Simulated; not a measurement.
Set up this calculation, as the native input.

- Task: single point
- Functional: PBE
- Potentials or basis: all-electron LAPW, scalar-relativistic
- Cutoff: 273 eV (chosen from the basis error)
- Basis error allowed: 0.001 eV/atom
- k mesh: 8 × 8 × 8
- Occupations: fermi-dirac, width 0.05 eV
- Spin: no spin polarisation

Cu2S:

```
Cu S
1.0
     0.00000    2.77648    2.77648
     2.77648    0.00000    2.77648
     2.77648    2.77648    0.00000
Cu S
2 1
Cartesian
  1.4039 1.3952 1.3380
  4.1435 4.1479 4.1534
  0.0198 -0.0177 -0.0079
```

The cell comes from a database or a generator and needn't be the stable form of this composition.

The cell isn't the ideal one: atoms moved at random, drawn with an rms of 0.05 Å.

The input as run:

input.yaml

```yaml
crystal:
  lattice:
    - [0.0, 2.776478, 2.776478]
    - [2.776478, 0.0, 2.776478]
    - [2.776478, 2.776478, 0.0]
  atoms:
    - { symbol: Cu, position: [0.239398, 0.242515, 0.263124] }
    - { symbol: Cu, position: [0.748768, 0.747172, 0.745181] }
    - { symbol: S, position: [-0.008184, 0.005342, 0.001807] }
kpoints:
  mp_grid: { grid: [8, 8, 8] }
scf:
  occupations: { method: fermi_dirac, width: 0.05 }
hamiltonian:
  xc: pbe
  pseudopotentials: { kind: all_electron, lapw: { basis_error: 0.001 } }
output:
  forces: true
  stress: true
  eigenvalues: true
  populations: true
```

Potentials or basis: all-electron LAPW, scalar-relativistic.

Launch:

```bash
$ dft run input.yaml --threads 2 --pin off --max-ram 5120MiB --backend cpu --events-out ev --progress --plain --runs-dir out
```

Results of the run:

- Pressure: 1.5 GPa
- Largest force: 0.089 eV/Å
- Band gap on the k mesh: none (metal or under the smearing width)
- Loewdin charges: Cu +0.55; S -0.76 e

Caveat: the atomic charges don't sum to the cell's charge; the run has no spin polarisation.

Run time: 84 s on 2 threads of Intel(R) Xeon(R) Platinum 8259CL CPU @ 2.50GHz (Skylake/Cascade Lake) (shared host), peak memory 0.94 GiB.
